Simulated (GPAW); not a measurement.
# LaSe (Pm-3m) in GPAW: reference runs

How does LaSe come out in PBE? The cell is run as given and disturbed.

Everything below comes from runs of GPAW 26.7.0. Logs are shortened: lines on timing, memory, paths and dates and some standing lists are left out, and cuts for length are marked. The log counts tension as positive stress, the text compression.

## Step 1: The crystal as given

It takes space group Pm-3m (No. 221, cubic). The conventional cell has a = 3.714 Å, b = 3.714 Å, c = 3.714 Å, α = 90.00°, β = 90.00°, γ = 90.00°. La (site symmetry m-3m) is surrounded by 8 Se at 3.22 Å. Around Se (site symmetry m-3m) lie 8 La at 3.22 Å.

The cell comes from a database or a generator and needn't be the stable form of this composition.

## Step 2: Single point, PBE

Input file run.py:

```python
from ase import Atoms
from ase.dft.bandgap import bandgap
from ase.io import write
from ase.units import Bohr, GPa
from gpaw import GPAW, PW
from gpaw.elf import elf_from_dft_calculation

atoms = Atoms(['La', 'Se'],
              cell=[[3.713578, 0.0, 0.0],
                    [0.0, 3.713578, 0.0],
                    [0.0, 0.0, 3.713578]],
              scaled_positions=[[0.0, 0.0, 0.0],
                                [0.5, 0.5, 0.5]],
              pbc=True)

calc = GPAW(mode=PW(800),
            xc='PBE',
            kpts={'size': (7, 7, 7), 'gamma': True},
            occupations={'name': 'fermi-dirac', 'width': 0.05},
            nbands=21,
            convergence={'density': 1e-05, 'energy': 1e-05},
            maxiter=150,
            txt='gpaw.txt')
atoms.calc = calc
energy = atoms.get_potential_energy()
forces = atoms.get_forces()
stress = atoms.get_stress()
calc.write('gs.gpw')
write('result.traj', atoms)
print(f'Energy: {energy:.6f} eV')
print('Forces (eV/A):')
print(forces.round(4))
print('Stress (GPa):', (stress / GPa).round(3))
print('Fermi level:', round(calc.get_fermi_level(), 4), 'eV')
print(f'Gap: {bandgap(calc)[0]:.4f} eV, direct: {bandgap(calc, direct=True)[0]:.4f} eV')

# fields on the real-space grid
write('density.cube', atoms, data=calc.get_pseudo_density() * Bohr**3)
write('potential.cube', atoms, data=calc.get_electrostatic_potential())
write('elf.cube', atoms, data=elf_from_dft_calculation(calc).data)
```

Potentials or basis: GPAW PAW data sets (gpaw-data 1.2.1), pw.

Run with:

```
> OMP_NUM_THREADS=1 python run.py
```

gpaw.txt:

```text
__  _  _
 | _ |_)|_||  |
 |__||  | ||/\| - 26.7.0

Input parameters:
  mode=PW(ecut=800.0),
  convergence={'density': 1e-05, 'energy': 1e-05},
  kpts=MonkhorstPack(size=(7, 7, 7), gamma=True),
  maxiter=150,
  nbands=21,
  occupations=Occupations(name='fermi-dirac', width=0.05),
  xc=XC(name='PBE')

Diagonalizing LCAO Hamiltonian
Converting LCAO to pw mode
   .--------.
  /|        |
 * |        |
 | |   Se   |
 | |        |
 | .--------.
 |/        /
 La-------*

Atoms  # Å, Bohr magnetons
|   | symbol |        x |        y |        z |    initial magnetic moments |
|---|--------|----------|----------|----------|-----------------------------|
| 0 |     La | 0.000000 | 0.000000 | 0.000000 | ( 0.0000,  0.0000,  0.0000) |
| 1 |     Se | 1.856789 | 1.856789 | 1.856789 | ( 0.0000,  0.0000,  0.0000) |

Unit cell  # Å
| periodic |        x |        y |        z |  lengths |    angles |
|----------|----------|----------|----------|----------|-----------|
|      yes | 3.713578 | 0.000000 | 0.000000 | 3.713578 | 90.000000 |
|      yes | 0.000000 | 3.713578 | 0.000000 | 3.713578 | 90.000000 |
|      yes | 0.000000 | 0.000000 | 3.713578 | 3.713578 | 90.000000 |

Number of symmetries: 48
Symmetry operations  # r_c * U_cc + t_c -> r_c
|    | kind |            matrix            |
|----|------|------------------------------|
|  0 |  E   |  1, 0, 0,  0, 1, 0,  0, 0, 1 |
|  1 |  σ   |  1, 0, 0,  0, 1, 0,  0, 0,-1 |
|  2 |  σ   |  1, 0, 0,  0, 0, 1,  0, 1, 0 |
|  3 |  C4  |  1, 0, 0,  0, 0, 1,  0,-1, 0 |
|  4 |  C4  |  1, 0, 0,  0, 0,-1,  0, 1, 0 |
|  5 |  σ   |  1, 0, 0,  0, 0,-1,  0,-1, 0 |
|  6 |  σ   |  1, 0, 0,  0,-1, 0,  0, 0, 1 |
|  7 |  C2  |  1, 0, 0,  0,-1, 0,  0, 0,-1 |
|  8 |  σ   |  0, 1, 0,  1, 0, 0,  0, 0, 1 |
|  9 |  C2  |  0, 1, 0,  1, 0, 0,  0, 0,-1 |
| 10 |  C3  |  0, 1, 0,  0, 0, 1,  1, 0, 0 |
| 11 |  S6  |  0, 1, 0,  0, 0, 1, -1, 0, 0 |
| 12 |  S6  |  0, 1, 0,  0, 0,-1,  1, 0, 0 |
| 13 |  C3  |  0, 1, 0,  0, 0,-1, -1, 0, 0 |
| 14 |  C4  |  0, 1, 0, -1, 0, 0,  0, 0, 1 |
| 15 |  S4  |  0, 1, 0, -1, 0, 0,  0, 0,-1 |
| 16 |  C3  |  0, 0, 1,  1, 0, 0,  0, 1, 0 |
| 17 |  S6  |  0, 0, 1,  1, 0, 0,  0,-1, 0 |
| 18 |  σ   |  0, 0, 1,  0, 1, 0,  1, 0, 0 |
| 19 |  C4  |  0, 0, 1,  0, 1, 0, -1, 0, 0 |
| 20 |  C2  |  0, 0, 1,  0,-1, 0,  1, 0, 0 |
| 21 |  S4  |  0, 0, 1,  0,-1, 0, -1, 0, 0 |
| 22 |  S6  |  0, 0, 1, -1, 0, 0,  0, 1, 0 |
| 23 |  C3  |  0, 0, 1, -1, 0, 0,  0,-1, 0 |
| 24 |  S6  |  0, 0,-1,  1, 0, 0,  0, 1, 0 |
| 25 |  C3  |  0, 0,-1,  1, 0, 0,  0,-1, 0 |
| 26 |  C4  |  0, 0,-1,  0, 1, 0,  1, 0, 0 |
| 27 |  σ   |  0, 0,-1,  0, 1, 0, -1, 0, 0 |
| 28 |  S4  |  0, 0,-1,  0,-1, 0,  1, 0, 0 |
| 29 |  C2  |  0, 0,-1,  0,-1, 0, -1, 0, 0 |
| 30 |  C3  |  0, 0,-1, -1, 0, 0,  0, 1, 0 |
| 31 |  S6  |  0, 0,-1, -1, 0, 0,  0,-1, 0 |
| 32 |  C4  |  0,-1, 0,  1, 0, 0,  0, 0, 1 |
| 33 |  S4  |  0,-1, 0,  1, 0, 0,  0, 0,-1 |
| 34 |  S6  |  0,-1, 0,  0, 0, 1,  1, 0, 0 |
| 35 |  C3  |  0,-1, 0,  0, 0, 1, -1, 0, 0 |
| 36 |  C3  |  0,-1, 0,  0, 0,-1,  1, 0, 0 |
| 37 |  S6  |  0,-1, 0,  0, 0,-1, -1, 0, 0 |
| 38 |  σ   |  0,-1, 0, -1, 0, 0,  0, 0, 1 |
| 39 |  C2  |  0,-1, 0, -1, 0, 0,  0, 0,-1 |
| 40 |  σ   | -1, 0, 0,  0, 1, 0,  0, 0, 1 |
| 41 |  C2  | -1, 0, 0,  0, 1, 0,  0, 0,-1 |
| 42 |  C2  | -1, 0, 0,  0, 0, 1,  0, 1, 0 |
| 43 |  S4  | -1, 0, 0,  0, 0, 1,  0,-1, 0 |
| 44 |  S4  | -1, 0, 0,  0, 0,-1,  0, 1, 0 |
| 45 |  C2  | -1, 0, 0,  0, 0,-1,  0,-1, 0 |
| 46 |  C2  | -1, 0, 0,  0,-1, 0,  0, 0, 1 |
| 47 |  i   | -1, 0, 0,  0,-1, 0,  0, 0,-1 |

BZ-sampling:
  Number of BZ points: 343
  Number of IBZ points: 20

  Monkhorst-Pack size: [7, 7, 7]
  Monkhorst-Pack shift: [0, 0, 0]

K-points  # in reciprocal-cell coordinates
|     |                                coordinates |     weight |
|-----|--------------------------------------------|------------|
|   0 | (  0.00000000,   0.00000000,   0.00000000) | 0.00291545 |
|   1 | (  0.14285714,   0.00000000,   0.00000000) | 0.01749271 |
|   2 | (  0.14285714,   0.14285714,   0.00000000) | 0.03498542 |
|   3 | (  0.14285714,   0.14285714,   0.14285714) | 0.02332362 |
|   4 | (  0.28571429,   0.00000000,   0.00000000) | 0.01749271 |
|   5 | (  0.28571429,   0.14285714,   0.00000000) | 0.06997085 |
|   6 | (  0.28571429,   0.14285714,   0.14285714) | 0.06997085 |
|   7 | (  0.28571429,   0.28571429,   0.00000000) | 0.03498542 |
|   8 | (  0.28571429,   0.28571429,   0.14285714) | 0.06997085 |
|   9 | (  0.28571429,   0.28571429,   0.28571429) | 0.02332362 |
| ... |                                            |            |
|  19 | (  0.42857143,   0.42857143,   0.42857143) | 0.02332362 |

Plane wave coefficients: 2649
Cutoff: 800.0 eV

Spin-components: 1 (collinear spins)
Bands:           21
Projectors:      13
Spin-degeneracy: 2
Datatype:        complex128

Parallelization:
  kpt:    1
  domain: 1
  band:   1

Density:
  Valence electrons: 17.0
  Components: 1
  Grid points: [25 25 25]
  Charge: 0.0  # |e|

Potential:
  Grid points: [25 25 25]

species:
  La:
    name:    Lanthanum
    Z:       57.0
    valence: 11
    core:    46
    charge:  0.0  # [|e|]
    compensation charges:
      type: gauss
      rc: 0.35  # [Å]
      lmax: 2
    cutoffs:
      filter: 1.17  # [Å]
      core: 2.19  # [Å]
    projectors
    | kind |    occ | energy [eV] | rcut [Å] |
    |------|--------|-------------|----------|
    |   5s |  2.000 |     -38.923 |    1.164 |
    |   6s |  2.000 |      -3.679 |    1.164 |
    |   5p |  6.000 |     -22.400 |    1.164 |
    |   6p |  0.000 |      -1.352 |    1.164 |
    |   5d |  1.000 |      -3.090 |    1.164 |
    |   4f |  0.000 |      -4.340 |    1.164 |
    |    d |        |      24.122 |    1.164 |
    |    f |        |      22.872 |    1.164 |

    Using partial waves for La as LCAO basis

  Se:
    name:    Selenium
    Z:       34.0
    valence: 6
    core:    28
    charge:  0.0  # [|e|]
    compensation charges:
      type: gauss
      rc: 0.27  # [Å]
      lmax: 2
    cutoffs:
      filter: 1.77  # [Å]
      core: 2.67  # [Å]
    projectors
    | kind |    occ | energy [eV] | rcut [Å] |
    |------|--------|-------------|----------|
    |   4s |  2.000 |     -17.277 |    0.847 |
    |   4p |  4.000 |      -6.512 |    1.005 |
    |    s |        |       9.935 |    0.847 |
    |    p |        |      20.699 |    1.005 |
    |    d |        |       0.000 |    0.847 |

    Using partial waves for Se as LCAO basis

Reference energy: -297216.654852  # eV

eigensolver:
  PPCG
  Converge bands: occupied
  niter=2

density mixing:
  MSR1-Mixer
  Pratt-step length: 0.05
  Maximum mixing coefficient: 0.75
  Old densities: 10
  SVD Regularization: 0.005
  Good broyden scale: 1.0
  Trust region scale: 1.0
  Backstep threshold: 4.0
  History deletion threshold: 6.0
  Fourier metric: weight=20.0, sigma=0.015

occupation numbers:
  Fermi-Dirac:
    width: 0.0500  # eV

poisson solver:
  ecut: 6400.0  # eV

xc functional:
  name: PBE with 2 nearest neighbor stencil

convergence criteria:
- Maximum integral of absolute [dens]ity change: 1e-05 electrons / valence electron
- Maximum [total energy] change in last 3 cyles: 1e-05 eV / valence electron
- Maximum integral of absolute [eigenst]ate change: 4e-08 eV^2 / valence electron
maximum number of iterations: 150

SCF iterations
|iter     | |      energy | eigst |  dens |
|---------|-|-------------|-------|-------|
|iter:   1| |  -11.744051 | -0.36 |       |
|iter:   2| |  -11.734138 | -2.93 | -1.39 |
|iter:   3| |  -11.714142 | -2.17 | -1.42 |
|iter:   4| |  -11.716975 | -3.51 | -2.00 |
|iter:   5| |  -11.717658 | -3.47 | -2.34 |
|iter:   6| |  -11.717664 | -5.39 | -3.27 |
|iter:   7| |  -11.717667c| -6.80 | -3.83 |
|iter:   8| |  -11.717667c| -7.94c| -4.69 |
|iter:   9| |  -11.717667c| -8.13c| -5.07c|

Converged in 9 steps
Energy contributions relative to reference atoms: (reference = -297216.654852)

Energy contributions:
  Kinetic:          18.063203
  Coulomb:         -14.886153
  Zero:             -0.488460
  External:          0.000000
  Xc:              -14.396522
  Entropy:          -0.019471
  Spinorbit:         0.000000
  ----------------------------
  Free energy:     -11.727402
  Extrapolated:    -11.717667

dipole moment: (-23.731041, -23.731041, -23.731041)  # |e|*Ang

Fermi level: 11.019
Eigenvalues  # (at kpt = [0.000, 0.000, 0.000])
| band index |      eig [eV] | occ [0-2] |
|------------|---------------|-----------|
|          0 |       -22.220 |     2.000 |
|        ... |               |           |
|          2 |        -5.586 |     2.000 |
|          3 |        -5.586 |     2.000 |
|          4 |        -2.985 |     2.000 |
|          5 |         8.942 |     2.000 |
|          6 |         8.942 |     2.000 |
|          7 |         8.942 |     2.000 |
[... 8 lines left out ...]
|         16 |        13.151 |     0.000 |
|         17 |        13.151 |     0.000 |
|        ... |               |           |
|         20 |        14.816 |     0.000 |

No gap
No difference between direct/indirect transitions

Forces  # eV/Ang
|        x |        y |       z |
|----------|----------|---------|
| -0.00000 | -0.00000 | 0.00000 |  # La   0
|  0.00000 |  0.00000 | 0.00000 |  # Se   1

Stress tensor  # eV/Ang^3
|         x |         y |         z |
|-----------|-----------|-----------|
| -0.000341 |  0.000000 |  0.000000 |
|  0.000000 | -0.000341 |  0.000000 |
|  0.000000 |  0.000000 | -0.000341 |

# Writing to gs.gpw (mode='')
```

It took 18 s on 1 thread of Arm Neoverse V1, shared host; peak memory 0.19 GiB.

Results:

```
Free energy            : -11.7274 eV
Pressure               : 0.1 GPa
Band gap on the k mesh : none (metal or under the smearing width)
```

Levels at points of the mesh, in eV from the Fermi level:
```tsv
k point	band 7	band 8	band 9	band 10	band 11	band 12
(0.00, 0.00, 0.00)	-2.08	-2.08	-1.45	-1.45	1.53	1.53
```

Caveat: one-centre terms of the f shell are cut off.

## Step 3: Single point, PBE (atoms moved at random, drawn with an rms of 0.05 Å)

run.py: that of step 2 with these lines changed.

```diff
@@ -3,5 +3,4 @@
 from ase.io import write
-from ase.units import Bohr, GPa
+from ase.units import GPa
 from gpaw import GPAW, PW
-from gpaw.elf import elf_from_dft_calculation
 
@@ -11,4 +10,4 @@
                     [0.0, 0.0, 3.713578]],
-              scaled_positions=[[0.0, 0.0, 0.0],
-                                [0.5, 0.5, 0.5]],
+              scaled_positions=[[-0.001223, -0.003133, 0.00409],
+                                [0.502, 0.489882, 0.50582]],
               pbc=True)
@@ -35,6 +34 @@
 print(f'Gap: {bandgap(calc)[0]:.4f} eV, direct: {bandgap(calc, direct=True)[0]:.4f} eV')
-
-# fields on the real-space grid
-write('density.cube', atoms, data=calc.get_pseudo_density() * Bohr**3)
-write('potential.cube', atoms, data=calc.get_electrostatic_potential())
-write('elf.cube', atoms, data=elf_from_dft_calculation(calc).data)
```

Potentials or basis: GPAW PAW data sets (gpaw-data 1.2.1), pw.

Run with:

```
> OMP_NUM_THREADS=1 python run.py
```

It took 2 min on 1 thread of Arm Neoverse V1, shared host; peak memory 0.44 GiB.

It converged, with:

- Free energy: -11.7261 eV
- Pressure: 0.1 GPa
- Largest force: 0.087 eV/Å
- Band gap on the k mesh: none (metal or under the smearing width)

Forces on the atoms (eV/Å):
```
La   0.035 -0.077  0.019
Se  -0.035  0.077 -0.019
```

Levels at points of the mesh, in eV from the Fermi level:
| k point | band 4 | band 5 | band 6 | band 7 | band 8 | band 9 | band 10 | band 11 | band 12 | band 13 |
| --- | --- | --- | --- | --- | --- | --- | --- | --- | --- | --- |
| (0.00, 0.00, 0.00) | -16.60 | -14.00 | -2.09 | -2.08 | -2.08 | -1.45 | -1.43 | 1.53 | 1.53 | 1.53 |

Caveat: one-centre terms of the f shell are cut off.
